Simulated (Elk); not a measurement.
PrAg: Kohn–Sham core eigenvalues

```
CELL_PARAMETERS angstrom
3.78000 0.00000 0.00000
0.00000 3.78000 0.00000
0.00000 0.00000 3.78000
ATOMIC_POSITIONS crystal
Pr 0.50000 0.50000 0.50000
Ag 0.00000 0.00000 0.00000
```

Atom numbers follow the list: Pr1, Ag2.

The conventional cell has a = 3.780 Å, b = 3.780 Å, c = 3.780 Å, α = 90.00°, β = 90.00°, γ = 90.00°. Pr (atom 1) has 8 Ag at 3.27 Å as nearest neighbours. Ag (atom 2) is surrounded by 8 Pr at 3.27 Å.

The geometry is COD entry 1509511, unchecked; take it as a test cell.

Semilocal functionals without a Hubbard term describe localised f shells poorly; where the shell is localised, the real material differs.

Runs of this kind can end on a higher state of the open shell or of the magnetic order, so this needn't be the ground state of the method.

The calculation used DFT, PBE, all-electron APW+lo, Dirac cores, scalar-relativistic bands in Elk 11.2.3 with local patches.

Numerical set-up: a Γ-centred 9×9×9 k mesh, Fermi–Dirac smearing of 0.0816 eV, R·Kmax = 8 on the mean sphere radius, lmax = 10, spin-polarised from start moments Pr1 up, ending with a cell moment of 2.51 μB; no run of a second program bears this one out, and levels, gaps and moments can depend on Elk's basis and start.

Levels are Kohn–Sham eigenvalues in eV below the Fermi level. Cores are solved by the Dirac equation on point nuclei, without Breit or QED terms; the bands are scalar-relativistic. These are initial-state values: measured binding energies are usually larger (except deep s levels of the heaviest atoms), while splittings and shifts carry over better.

Pr1 (sphere radius 2.80 bohr, 56.74 e inside): 1s 41778.7, 2s 6717.5, 2p1/2 6348.2, 2p3/2 5866.0, 3s 1449.10, 3p1/2 1292.15, 3p3/2 1196.62, 3d3/2 922.93, 3d5/2 902.34, 4s 287.38, 4p1/2 228.60, 4p3/2 207.96, 4d3/2 111.42, 4d5/2 107.79

List the core levels of Ag2.

1s 25313.7, 2s 3724.2, 2p1/2 3460.6, 2p3/2 3285.3, 3s 680.78, 3p1/2 575.96, 3p3/2 545.01, 3d3/2 359.50, 3d5/2 353.27.

What are the spin–orbit splittings of the core shells of Pr1?

2p 482.2 eV, 3p 95.5 eV, 3d 20.6 eV, 4p 20.6 eV, 4d 3.6 eV.

The Elk run behind this (2 atoms in its input) took 2 min on one thread of AMD EPYC 9R45 (Zen 5). Launch command: `OMP_NUM_THREADS=1 elk`. The host was shared with other jobs.
